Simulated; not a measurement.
TiOs, DFT, PBE, all-electron LAPW, scalar-relativistic, on 1 thread of Arm Neoverse V1 (shared host).

Command: `dft run input.yaml --threads 1 --pin off --max-ram 2048MiB --backend cpu --events-out ev --progress --plain --runs-dir out`

```yaml
crystal:
  lattice:
    - [3.08, 0.0, 0.0]
    - [0.0, 3.08, 0.0]
    - [0.0, 0.0, 3.08]
  atoms:
    - { symbol: Ti, position: [0.425, 0.425, 0.425] }
    - { symbol: Os, position: [0.075, 0.075, 0.075] }
kpoints:
  mp_grid: { grid: [10, 10, 10] }
scf:
  occupations: { method: fermi_dirac, width: 0.05 }
hamiltonian:
  xc: pbe
  pseudopotentials: { kind: all_electron, lapw: { basis_error: 0.001 } }
output:
  forces: true
  stress: true
  eigenvalues: true
  populations: true
```

**Question.** How large is the problem that the program sets up?

**Answer.** 116 irreducible k-points, 1021 plane waves at Γ, 41 bands.

**Question.** About how long does it take, and how much memory?

**Answer.** 3.8 min of wall time for 10 SCF iterations, with a peak of 0.73 GiB. Times on shared machines scatter by tens of per cent.
